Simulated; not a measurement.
Al:

```
CELL_PARAMETERS angstrom
-1.57590 1.65692 1.65798
1.47948 -1.59764 1.50228
1.61445 1.63620 -1.59870
ATOMIC_POSITIONS crystal
Al 0.00000 0.00000 0.00000
```

The cell isn't the ideal one: cell sheared at random, sigma 0.03, atoms nudged by 0.01 Å.

| Item | Value |
| --- | --- |
| Program | unnamed code |
| Task | relaxation of cell and atoms |
| Functional | RPBE |
| Dispersion | D3(BJ) |
| Potentials or basis | built-in PAW |
| Cutoff | 420 eV (not typed: the program's choice for these potentials) |
| k mesh | 11 × 12 × 12 |
| Occupations | fermi-dirac, width 0.05 eV |
| Spin | no spin polarisation |

At the start: volume 16.08 Å³/atom.

**Question.** Where does the relaxation end?

**Answer.** It ends after 16 steps and the volume is 13.49 Å³/atom (-16.1 %); space group I4/mmm (No. 139, to 0.05 Å).

Step by step:
```tsv
step	energy change (eV)	largest force (eV/Å)	volume (Å³)
1	0.0000	0.0000	16.08
2	-0.1348	0.0000	14.45
3	-0.1696	0.0000	13.40
4	-0.1794	0.0000	13.44
5	-0.2169	0.0000	13.57
6	-0.2616	0.0000	13.44
7	-0.2875	0.0000	13.43
8	-0.2888	0.0000	13.41
9	-0.2915	0.0000	13.45
10	-0.2921	0.0000	13.49
11	-0.2921	0.0000	13.48
12	-0.2921	0.0000	13.48
13	-0.2935	0.0000	13.48
14	-0.2935	0.0000	13.49
15	-0.2935	0.0000	13.49
16	-0.2935	0.0000	13.49
```

Final structure:
```xyz
1
Lattice="-1.3312 1.8716 1.3157 1.3493 -1.8766 1.3587 1.3318 1.8902 -1.3412" Properties=species:S:1:pos:R:3 pbc="T T T"
Al    0.0000    0.0000    0.0000
```

Caveat: the volume moved by over 15 %; the plane-wave basis is chosen anew once the cell has moved, so the energies of steps on either side of that aren't comparable; pairwise dispersion overbinds metals, which lowers pressure and volume; the PAW data sets come from PBE, with cores solved anew for the run's functional, which leaves a small shift of forces and pressure.

Run time: the RPBE+D3(BJ) cell relaxation behind this took 67 s on 2 threads of Intel Xeon at 2.7 GHz, with a peak memory of 0.46 GiB. Launch command: `dft run input.yaml --threads 2 --pin off --max-ram 5632MiB --backend cpu --events-out ev --progress --plain --runs-dir out`. The host was shared, so the time is rough. The program was a development build.
